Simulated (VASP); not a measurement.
**InP: single point with PBEsol**

Crystal: InP.

```
CELL_PARAMETERS angstrom
3.86019 0.00000 0.00000
0.00000 3.86019 0.00000
1.93010 1.93010 2.72957
ATOMIC_POSITIONS crystal
In 0.00000 0.00000 0.00000
P 0.50000 0.50000 0.00000
```

Measurements of this composition are mostly on another form, of space group No. 216.

The cell isn't the ideal one: bulk in the cell of the (1 0 0) plane.

```json
{
  "Program": "VASP 6.6.1",
  "Task": "single point",
  "Functional": "PBEsol",
  "Potentials or basis": "VASP PAW PBE potentials, release 64 (In_d, P)",
  "Cutoff": "520 eV",
  "k mesh": "9 × 9 × 13",
  "Occupations": "gaussian, width 0.1 eV",
  "Spin": "no spin polarisation"
}
```

| Item | Value |
| --- | --- |
| Pressure | 0.1 GPa |
| Band gap on the k mesh | none (metal or under the smearing width) |

Levels at points of the mesh, in eV from the Fermi level:
```
           k point  band 5  band 6  band 7  band 8  band 9  band 10  band 11  band 12  band 13  band 14
(0.00, 0.00, 0.00)  -14.16  -12.36   -0.31   -0.31   -0.31     0.82     7.07     7.07     7.07     8.66
```

Wall time 5.5 min on 1 thread of Intel(R) Xeon(R) Platinum 8488C (Sapphire Rapids), on a shared host, peak memory 0.43 GiB.

Caveat: the PAW data sets were made with another functional, which shifts forces and pressure a little; the run breaks the cell's symmetry a little.
